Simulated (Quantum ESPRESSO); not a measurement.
NiO2: equation of state with PBEsol

NiO2:

```
Ni O
1.0
     2.91215    0.00000    0.00000
    -1.45608    2.52200    0.00000
     0.00000    0.00000   10.55527
Ni O
2 4
Direct
  0.00000 0.00000 0.50000
  0.00000 0.00000 0.00000
  0.33333 0.66667 0.58908
  0.33333 0.66667 0.91092
  0.66667 0.33333 0.41092
  0.66667 0.33333 0.08908
```

The cell comes from a database or a generator and needn't be the stable form of this composition.

| Item | Value |
| --- | --- |
| Program | Quantum ESPRESSO 7.5 |
| Task | equation of state |
| Functional | PBEsol |
| Potentials or basis | GBRV 1.5 PBEsol |
| Cutoff | 612 eV |
| Density cutoff | 4898 eV |
| k mesh | 10 × 10 × 3 |
| Occupations | fermi-dirac, width 0.05 eV |
| Spin | collinear spin, ferromagnetic start |
| Starting moments | [1.0, 1.0, 0.0, 0.0, 0.0, 0.0] μB |

```
Equilibrium volume                        : 11.63 Å³/atom (rough: see the caveat)
Bulk modulus at fixed shape and positions : 179 GPa (rough)
```

Energy against volume, from the lowest point:
| volume (Å³/atom) | energy (meV/atom) |
| --- | --- |
| 12.145 | 0.00 |
| 12.404 | 13.73 |
| 12.662 | 31.88 |
| 12.920 | 53.92 |
| 13.179 | 79.41 |
| 13.437 | 107.97 |
| 13.696 | 139.15 |

All runs of the series together: 6.6 min on 2 threads of Intel(R) Xeon(R) 6975P-C (Granite Rapids), on a shared host.

Caveat: the minimum lies near or beyond the end of the volumes run; the cell was scaled at fixed shape and fractional positions, which overstates the stiffness of a crystal with free parameters, most of all of layers and chains.
